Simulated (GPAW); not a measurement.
# HgS (F-43m) in GPAW: notebook

Aim: see how the results for HgS move with the level of theory and the settings. Levels: PBEsol+D3(BJ), PBE. Tasks: relaxation of cell and atoms, single point.

All numbers are computed with GPAW 26.7.0; they aren't measurements. Logs are shortened: lines on timing, memory, paths and dates and some standing lists are left out, and cuts for length are marked. The log counts tension as positive stress, the text compression.

## (1) The crystal as given

The structure is cubic, space group F-43m (No. 216). The conventional cell has a = 5.852 Å, b = 5.852 Å, c = 5.852 Å, α = 90.00°, β = 90.00°, γ = 90.00°. Around Hg (site symmetry -43m) lie 4 S at 2.53 Å. S (site symmetry -43m) is surrounded by 4 Hg at 2.53 Å.

Measurements of this composition are mostly on another form, of space group No. 152.

## (2) Relaxation of cell and atoms, PBEsol+D3(BJ)

run.py reads:

```python
from ase.calculators.mixing import SumCalculator
from ase.filters import FrechetCellFilter
from ase.io import read, write
from ase.optimize import BFGS
from dftd3.ase import DFTD3
from gpaw import GPAW, PW, setup_paths

setup_paths.insert(0, '.')

atoms = read('POSCAR')

calc = GPAW(mode=PW(600),
            xc='PBEsol',
            kpts={'size': (8, 8, 8), 'gamma': True},
            occupations={'name': 'fermi-dirac', 'width': 0.05},
            nbands=18,
            convergence={'density': 1e-05, 'forces': 0.0001},
            maxiter=150,
            txt='gpaw.txt')
atoms.calc = SumCalculator([calc, DFTD3(method='pbesol', damping='d3bj')])
opt = BFGS(FrechetCellFilter(atoms), trajectory='relax.traj', logfile='-')
done = opt.run(fmax=0.02, steps=40)
calc.write('gs.gpw')
write('result.traj', atoms)
print('Converged:', done)
print('Cell:', atoms.cell.cellpar().round(4))
print('Volume:', round(atoms.get_volume(), 4))
print(atoms.get_scaled_positions().round(5))
```

POSCAR reads:

```
HgS
1.0
    0.0000000000      2.9258500000      2.9258500000
    2.9258500000      0.0000000000      2.9258500000
    2.9258500000      2.9258500000      0.0000000000
Hg S
1 1
Direct
    0.0000000000      0.0000000000      0.0000000000
    0.7500000000      0.7500000000      0.7500000000
```

Potentials or basis: PAW data sets generated in the run's folder for this functional, pw.

The run is started by

```sh
gpaw-setup -f PBEsol Hg S
OMP_NUM_THREADS=1 python run.py
```

gpaw.txt:

```text
__  _  _
 | _ |_)|_||  |
 |__||  | ||/\| - 26.7.0

Input parameters:
  mode=PW(ecut=600.0),
  convergence={'density': 1e-05, 'forces': 0.0001},
  kpts=MonkhorstPack(size=(8, 8, 8), gamma=True),
  maxiter=150,
  nbands=18,
  occupations=Occupations(name='fermi-dirac', width=0.05),
  xc=XC(name='PBEsol')

Diagonalizing LCAO Hamiltonian
Converting LCAO to pw mode

                     S

       Hg

Atoms  # Å, Bohr magnetons
|   | symbol |        x |        y |        z |    initial magnetic moments |
|---|--------|----------|----------|----------|-----------------------------|
| 0 |     Hg | 0.000000 | 0.000000 | 0.000000 | ( 0.0000,  0.0000,  0.0000) |
| 1 |      S | 4.388775 | 4.388775 | 4.388775 | ( 0.0000,  0.0000,  0.0000) |

Unit cell  # Å
| periodic |        x |        y |        z |  lengths |    angles |
|----------|----------|----------|----------|----------|-----------|
|      yes | 0.000000 | 2.925850 | 2.925850 | 4.137777 | 60.000000 |
|      yes | 2.925850 | 0.000000 | 2.925850 | 4.137777 | 60.000000 |
|      yes | 2.925850 | 2.925850 | 0.000000 | 4.137777 | 60.000000 |

Number of symmetries: 24
Symmetry operations  # r_c * U_cc + t_c -> r_c
|    | kind |            matrix            |
|----|------|------------------------------|
|  0 |  E   |  1, 0, 0,  0, 1, 0,  0, 0, 1 |
|  1 |  σ   |  1, 0, 0,  0, 0, 1,  0, 1, 0 |
|  2 |  σ   |  1, 0,-1,  0, 1,-1,  0, 0,-1 |
|  3 |  C3  |  1, 0,-1,  0, 0,-1,  0, 1,-1 |
|  4 |  C3  |  1,-1, 0,  0,-1, 1,  0,-1, 0 |
|  5 |  σ   |  1,-1, 0,  0,-1, 0,  0,-1, 1 |
|  6 |  σ   |  0, 1, 0,  1, 0, 0,  0, 0, 1 |
|  7 |  C3  |  0, 1, 0,  0, 0, 1,  1, 0, 0 |
|  8 |  C2  |  0, 1,-1,  1, 0,-1,  0, 0,-1 |
|  9 |  S4  |  0, 1,-1,  0, 0,-1,  1, 0,-1 |
| 10 |  C3  |  0, 0, 1,  1, 0, 0,  0, 1, 0 |
| 11 |  σ   |  0, 0, 1,  0, 1, 0,  1, 0, 0 |
| 12 |  S4  |  0, 0,-1,  1, 0,-1,  0, 1,-1 |
| 13 |  C3  |  0, 0,-1,  0, 1,-1,  1, 0,-1 |
| 14 |  S4  |  0,-1, 1,  1,-1, 0,  0,-1, 0 |
| 15 |  C2  |  0,-1, 1,  0,-1, 0,  1,-1, 0 |
| 16 |  C3  |  0,-1, 0,  1,-1, 0,  0,-1, 1 |
| 17 |  S4  |  0,-1, 0,  0,-1, 1,  1,-1, 0 |
| 18 |  S4  | -1, 1, 0, -1, 0, 1, -1, 0, 0 |
| 19 |  C3  | -1, 1, 0, -1, 0, 0, -1, 0, 1 |
| 20 |  C3  | -1, 0, 1, -1, 1, 0, -1, 0, 0 |
| 21 |  S4  | -1, 0, 1, -1, 0, 0, -1, 1, 0 |
| 22 |  σ   | -1, 0, 0, -1, 1, 0, -1, 0, 1 |
| 23 |  C2  | -1, 0, 0, -1, 0, 1, -1, 1, 0 |
[... 166 lines left out ...]
Fermi level: 4.352
Eigenvalues  # (at kpt = [0.000, 0.000, 0.000])
| band index |      eig [eV] | occ [0-2] |
|------------|---------------|-----------|
|          0 |       -58.517 |     2.000 |
|        ... |               |           |
|          5 |        -2.923 |     2.000 |
|          6 |        -2.923 |     2.000 |
|          7 |        -2.035 |     2.000 |
|          8 |        -2.035 |     2.000 |
|          9 |         3.833 |     2.000 |
|         10 |         4.296 |     1.511 |
|         11 |         4.296 |     1.511 |
|         12 |         4.296 |     1.511 |
|         13 |        10.210 |     0.000 |
|         14 |        10.210 |     0.000 |
|         15 |        10.210 |     0.000 |
|         16 |        14.151 |     0.000 |
|         17 |        15.683 |     0.000 |

No gap
No difference between direct/indirect transitions

Stress tensor  # eV/Ang^3
|         x |         y |         z |
|-----------|-----------|-----------|
| -0.008458 |  0.000000 |  0.000000 |
|  0.000000 | -0.008458 |  0.000000 |
|  0.000000 |  0.000000 | -0.008458 |

Forces  # eV/Ang
|        x |        y |        z |
|----------|----------|----------|
| -0.00000 | -0.00000 | -0.00000 |  # Hg   0
|  0.00000 | -0.00000 |  0.00000 |  # S    1

Interpolating wave functions to new cell

                     S

       Hg

Atoms  # Å, Bohr magnetons
|   | symbol |         x |        y |        z |    initial magnetic moments |
|---|--------|-----------|----------|----------|-----------------------------|
| 0 |     Hg | -0.000000 | 0.000000 | 0.000000 | ( 0.0000,  0.0000,  0.0000) |
| 1 |      S |  4.386398 | 4.386398 | 4.386398 | ( 0.0000,  0.0000,  0.0000) |

Unit cell  # Å
| periodic |         x |        y |         z |  lengths |    angles |
|----------|-----------|----------|-----------|----------|-----------|
|      yes | -0.000000 | 2.924265 |  2.924265 | 4.135535 | 60.000000 |
|      yes |  2.924265 | 0.000000 |  2.924265 | 4.135535 | 60.000000 |
|      yes |  2.924265 | 2.924265 | -0.000000 | 4.135535 | 60.000000 |

Number of symmetries: 24
Symmetry operations  # r_c * U_cc + t_c -> r_c
|    | kind |            matrix            |
|----|------|------------------------------|
|  0 |  E   |  1, 0, 0,  0, 1, 0,  0, 0, 1 |
|  1 |  σ   |  1, 0, 0,  0, 0, 1,  0, 1, 0 |
|  2 |  σ   |  1, 0,-1,  0, 1,-1,  0, 0,-1 |
|  3 |  C3  |  1, 0,-1,  0, 0,-1,  0, 1,-1 |
|  4 |  C3  |  1,-1, 0,  0,-1, 1,  0,-1, 0 |
|  5 |  σ   |  1,-1, 0,  0,-1, 0,  0,-1, 1 |
|  6 |  σ   |  0, 1, 0,  1, 0, 0,  0, 0, 1 |
|  7 |  C3  |  0, 1, 0,  0, 0, 1,  1, 0, 0 |
|  8 |  C2  |  0, 1,-1,  1, 0,-1,  0, 0,-1 |
|  9 |  S4  |  0, 1,-1,  0, 0,-1,  1, 0,-1 |
| 10 |  C3  |  0, 0, 1,  1, 0, 0,  0, 1, 0 |
| 11 |  σ   |  0, 0, 1,  0, 1, 0,  1, 0, 0 |
| 12 |  S4  |  0, 0,-1,  1, 0,-1,  0, 1,-1 |
| 13 |  C3  |  0, 0,-1,  0, 1,-1,  1, 0,-1 |
| 14 |  S4  |  0,-1, 1,  1,-1, 0,  0,-1, 0 |
| 15 |  C2  |  0,-1, 1,  0,-1, 0,  1,-1, 0 |
| 16 |  C3  |  0,-1, 0,  1,-1, 0,  0,-1, 1 |
| 17 |  S4  |  0,-1, 0,  0,-1, 1,  1,-1, 0 |
| 18 |  S4  | -1, 1, 0, -1, 0, 1, -1, 0, 0 |
| 19 |  C3  | -1, 1, 0, -1, 0, 0, -1, 0, 1 |
| 20 |  C3  | -1, 0, 1, -1, 1, 0, -1, 0, 0 |
| 21 |  S4  | -1, 0, 1, -1, 0, 0, -1, 1, 0 |
| 22 |  σ   | -1, 0, 0, -1, 1, 0, -1, 0, 1 |
| 23 |  C2  | -1, 0, 0, -1, 0, 1, -1, 1, 0 |
[... 162 lines left out ...]
Fermi level: 4.373
Eigenvalues  # (at kpt = [0.000, 0.000, 0.000])
| band index |      eig [eV] | occ [0-2] |
|------------|---------------|-----------|
|          0 |       -58.503 |     2.000 |
|        ... |               |           |
|          5 |        -2.913 |     2.000 |
|          6 |        -2.913 |     2.000 |
|          7 |        -2.022 |     2.000 |
|          8 |        -2.022 |     2.000 |
|          9 |         3.856 |     2.000 |
|         10 |         4.316 |     1.510 |
|         11 |         4.316 |     1.510 |
|         12 |         4.316 |     1.510 |
|         13 |        10.228 |     0.000 |
|         14 |        10.228 |     0.000 |
|         15 |        10.228 |     0.000 |
|         16 |        14.177 |     0.000 |
|         17 |        15.705 |     0.000 |

No gap
No difference between direct/indirect transitions

Stress tensor  # eV/Ang^3
|         x |         y |         z |
|-----------|-----------|-----------|
| -0.009134 |  0.000000 |  0.000000 |
|  0.000000 | -0.009134 |  0.000000 |
|  0.000000 |  0.000000 | -0.009134 |

Forces  # eV/Ang
|       x |        y |        z |
|---------|----------|----------|
| 0.00000 | -0.00000 | -0.00000 |  # Hg   0
| 0.00000 |  0.00000 |  0.00000 |  # S    1

Interpolating wave functions to new cell

                     S

       Hg

Atoms  # Å, Bohr magnetons
|   | symbol |         x |        y |         z |    initial magnetic moments |
|---|--------|-----------|----------|-----------|-----------------------------|
| 0 |     Hg | -0.000000 | 0.000000 | -0.000000 | ( 0.0000,  0.0000,  0.0000) |
| 1 |      S |  4.377600 | 4.377600 |  4.377600 | ( 0.0000,  0.0000,  0.0000) |

Unit cell  # Å
| periodic |         x |         y |         z |  lengths |    angles |
|----------|-----------|-----------|-----------|----------|-----------|
|      yes | -0.000000 |  2.918400 |  2.918400 | 4.127241 | 60.000000 |
|      yes |  2.918400 | -0.000000 |  2.918400 | 4.127241 | 60.000000 |
|      yes |  2.918400 |  2.918400 | -0.000000 | 4.127241 | 60.000000 |

Number of symmetries: 24
Symmetry operations  # r_c * U_cc + t_c -> r_c
|    | kind |            matrix            |
|----|------|------------------------------|
|  0 |  E   |  1, 0, 0,  0, 1, 0,  0, 0, 1 |
|  1 |  σ   |  1, 0, 0,  0, 0, 1,  0, 1, 0 |
|  2 |  σ   |  1, 0,-1,  0, 1,-1,  0, 0,-1 |
|  3 |  C3  |  1, 0,-1,  0, 0,-1,  0, 1,-1 |
|  4 |  C3  |  1,-1, 0,  0,-1, 1,  0,-1, 0 |
|  5 |  σ   |  1,-1, 0,  0,-1, 0,  0,-1, 1 |
|  6 |  σ   |  0, 1, 0,  1, 0, 0,  0, 0, 1 |
|  7 |  C3  |  0, 1, 0,  0, 0, 1,  1, 0, 0 |
|  8 |  C2  |  0, 1,-1,  1, 0,-1,  0, 0,-1 |
|  9 |  S4  |  0, 1,-1,  0, 0,-1,  1, 0,-1 |
| 10 |  C3  |  0, 0, 1,  1, 0, 0,  0, 1, 0 |
| 11 |  σ   |  0, 0, 1,  0, 1, 0,  1, 0, 0 |
| 12 |  S4  |  0, 0,-1,  1, 0,-1,  0, 1,-1 |
| 13 |  C3  |  0, 0,-1,  0, 1,-1,  1, 0,-1 |
| 14 |  S4  |  0,-1, 1,  1,-1, 0,  0,-1, 0 |
| 15 |  C2  |  0,-1, 1,  0,-1, 0,  1,-1, 0 |
| 16 |  C3  |  0,-1, 0,  1,-1, 0,  0,-1, 1 |
| 17 |  S4  |  0,-1, 0,  0,-1, 1,  1,-1, 0 |
| 18 |  S4  | -1, 1, 0, -1, 0, 1, -1, 0, 0 |
| 19 |  C3  | -1, 1, 0, -1, 0, 0, -1, 0, 1 |
| 20 |  C3  | -1, 0, 1, -1, 1, 0, -1, 0, 0 |
| 21 |  S4  | -1, 0, 1, -1, 0, 0, -1, 1, 0 |
| 22 |  σ   | -1, 0, 0, -1, 1, 0, -1, 0, 1 |
| 23 |  C2  | -1, 0, 0, -1, 0, 1, -1, 1, 0 |
[... 123 lines left out ...]
xc functional:
  name: PBEsol with 2 nearest neighbor stencil

convergence criteria:
- Maximum integral of absolute [dens]ity change: 1e-05 electrons / valence electron
- Maximum change in the atomic [forces] across last 2 cycles: 0.0001 eV/Ang OR
Maximum error relative to the maximum force is below inf
- Maximum [total energy] change in last 3 cyles: 0.0005 eV / valence electron
- Maximum integral of absolute [eigenst]ate change: 4e-08 eV^2 / valence electron
maximum number of iterations: 150

SCF iterations
|iter     | |      energy | eigst |  dens |force |
|---------|-|-------------|-------|-------|------|
|iter:   1| |   -6.079266 | -2.67 |       |      |
|iter:   2| |   -6.078780 | -4.30 | -2.39 |      |
|iter:   3| |   -6.076729c| -4.35 | -2.43 |      |
|iter:   4| |   -6.076746c| -5.54 | -3.26 |      |
|iter:   5| |   -6.076764c| -5.54 | -3.56 |      |
|iter:   6| |   -6.076764c| -7.09 | -4.58 |      |
|iter:   7| |   -6.076764c| -7.99c| -4.86 |      |
|iter:   8| |   -6.076764c| -7.75c| -5.29c|      |
|iter:   9| |   -6.076764c| -8.32c| -6.24c|-16.08c|

Converged in 9 steps
Energy contributions relative to reference atoms: (reference = -543850.487888)

Energy contributions:
  Kinetic:          30.419052
  Coulomb:         -25.221999
  Zero:             -2.137284
  External:          0.000000
  Xc:               -9.136230
  Entropy:          -0.000605
  Spinorbit:         0.000000
  ----------------------------
  Free energy:      -6.077067
  Extrapolated:     -6.076764

dipole moment: (-17.240993, -17.240993, -17.240993)  # |e|*Ang

Fermi level: 4.449
Eigenvalues  # (at kpt = [0.000, 0.000, 0.000])
| band index |      eig [eV] | occ [0-2] |
|------------|---------------|-----------|
|          0 |       -58.451 |     2.000 |
|        ... |               |           |
|          5 |        -2.876 |     2.000 |
|          6 |        -2.876 |     2.000 |
|          7 |        -1.972 |     2.000 |
|          8 |        -1.972 |     2.000 |
|          9 |         3.939 |     2.000 |
|         10 |         4.393 |     1.505 |
|         11 |         4.393 |     1.505 |
|         12 |         4.393 |     1.505 |
|         13 |        10.294 |     0.000 |
|         14 |        10.294 |     0.000 |
|         15 |        10.294 |     0.000 |
|         16 |        14.275 |     0.000 |
|         17 |        15.786 |     0.000 |

No gap
No difference between direct/indirect transitions

Stress tensor  # eV/Ang^3
|         x |         y |         z |
|-----------|-----------|-----------|
| -0.011695 | -0.000000 | -0.000000 |
| -0.000000 | -0.011695 |  0.000000 |
| -0.000000 |  0.000000 | -0.011695 |

Forces  # eV/Ang
|        x |        y |        z |
|----------|----------|----------|
|  0.00000 |  0.00000 |  0.00000 |  # Hg   0
| -0.00000 | -0.00000 | -0.00000 |  # S    1

# Writing to gs.gpw (mode='')
```

It took 52 s on 1 thread of Arm Neoverse V1, shared host; peak memory 0.22 GiB.

Results:

```
Free energy                            : -6.6566 eV
Relaxed volume                         : 24.86 Å³/atom
Relaxed cell                           : a = 4.127 Å, b = 4.127 Å, c = 4.127 Å, α = 60.00°, β = 60.00°, γ = 60.00°
Space group after relaxing (to 0.05 Å) : F-43m (No. 216)
Energy gained by relaxing              : 0.2 meV/atom
Ionic steps                            : 3
Pressure after relaxing                : 0.0 GPa
Band gap on the k mesh                 : none (metal or under the smearing width)
Dispersion energy per atom             : -0.290 eV
```

Step by step:
```tsv
step	energy change (eV)	largest force (eV/Å)	pressure (GPa)	volume (Å³)
1	0.0000	0.0000	-0.49	50.09
2	-0.0002	0.0000	-0.38	50.01
3	-0.0004	0.0000	0.01	49.71
```

Final structure:
```
Hg S
1.0
     0.00000    2.91840    2.91840
     2.91840    0.00000    2.91840
     2.91840    2.91840    0.00000
Hg S
1 1
Cartesian
  0.0000 0.0000 0.0000
  4.3776 4.3776 4.3776
```

Levels at points of the mesh, in eV from the Fermi level:
| k point | band 10 | band 11 | band 12 | band 13 | band 14 |
| --- | --- | --- | --- | --- | --- |
| (0.00, 0.00, 0.00) | -0.51 | -0.06 | -0.06 | -0.06 | 5.85 |
| (0.50, 0.50, 0.00) | -4.98 | -2.46 | -2.46 | 3.20 | 3.20 |
| (0.50, 0.50, 0.50) | -5.66 | -1.06 | -1.06 | 1.54 | 6.59 |

Caveat: the real-space grid changes only in steps as the cell moves; pairwise dispersion overbinds metals, which lowers pressure and volume. Spin-orbit coupling is left out, which matters for the levels of Hg.

## (3) Single point, PBE (volume scaled by 1.04)

run.py reads:

```python
from ase.dft.bandgap import bandgap
from ase.io import read, write
from ase.units import GPa
from gpaw import GPAW, PW

atoms = read('POSCAR')

calc = GPAW(mode=PW(450),
            xc='PBE',
            kpts={'size': (6, 6, 6), 'gamma': True},
            occupations={'name': 'fermi-dirac', 'width': 0.05},
            nbands=18,
            maxiter=120,
            txt='gpaw.txt')
atoms.calc = calc
energy = atoms.get_potential_energy()
forces = atoms.get_forces()
stress = atoms.get_stress()
calc.write('gs.gpw')
write('result.traj', atoms)
print(f'Energy: {energy:.6f} eV')
print('Forces (eV/A):')
print(forces.round(4))
print('Stress (GPa):', (stress / GPa).round(3))
print('Fermi level:', round(calc.get_fermi_level(), 4), 'eV')
print(f'Gap: {bandgap(calc)[0]:.4f} eV, direct: {bandgap(calc, direct=True)[0]:.4f} eV')
```

POSCAR reads:

```
HgS
1.0
    0.0000000000      2.9643524417      2.9643524417
    2.9643524417      0.0000000000      2.9643524417
    2.9643524417      2.9643524417      0.0000000000
Hg S
1 1
Direct
    0.0000000000      0.0000000000      0.0000000000
    0.7500000000      0.7500000000      0.7500000000
```

Potentials or basis: GPAW PAW data sets (gpaw-data 1.2.1), pw.

The run is started by

```sh
OMP_NUM_THREADS=1 python run.py
```

Run time: 6.8 s. Hardware: 1 thread of Arm Neoverse V2, shared host; peak memory 0.14 GiB.

The run converged. Its results:

| Quantity | Value |
| --- | --- |
| Free energy | -5.3345 eV |
| Pressure | 1.8 GPa |
| Band gap on the k mesh | none (metal or under the smearing width) |

Levels at points of the mesh, in eV from the Fermi level:
| k point | band 9 | band 10 | band 11 | band 12 | band 13 | band 14 |
| --- | --- | --- | --- | --- | --- | --- |
| (0.00, 0.00, 0.00) | -6.19 | -0.43 | -0.04 | -0.04 | -0.04 | 6.04 |
| (0.50, 0.50, 0.00) | -5.78 | -4.69 | -2.21 | -2.21 | 3.23 | 3.47 |
| (0.50, 0.50, 0.50) | -5.81 | -5.22 | -0.95 | -0.95 | 1.64 | 6.74 |

Caveat: the cutoff is short for stress and forces, so pressures can be off by a GPa or more. Spin-orbit coupling is left out, which matters for the levels of Hg.
